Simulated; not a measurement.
# Hf: the effect of functional

The system is Hf.

```xyz
2
Lattice="3.1967 0.0000 0.0000 -1.5983 2.7684 0.0000 0.0000 0.0000 5.0578" Properties=species:S:1:pos:R:3 pbc="T T T"
Hf    1.5984    0.9228    3.7934
Hf    0.0000    1.8456    1.2645
```

Alike in all runs:

* Program: an electronic-structure code
* Task: band structure
* Potentials or basis: all-electron LAPW, scalar-relativistic
* Cutoff: 213 eV (chosen from the basis error)
* Basis error allowed: 0.001 eV/atom
* k mesh: 10 × 10 × 5
* Occupations: fermi-dirac, width 0.05 eV
* Spin: no spin polarisation

One run gave: pressure -3.9 GPa. Which functional did it use?
A. PBEsol
B. PBE
C. LDA
D. r2SCAN

A.

| functional | pressure (GPa) |
| --- | --- |
| PBEsol | -3.9 |
| LDA | -7.8 |
| r2SCAN | -0.3 |
| PBE | 0.6 |

Run times: 4 timed runs behind this (inputs of 2 atoms) took 28 to 32 s of wall time each, on one thread of Arm Neoverse V1. The hosts were shared, and the program was a development build.
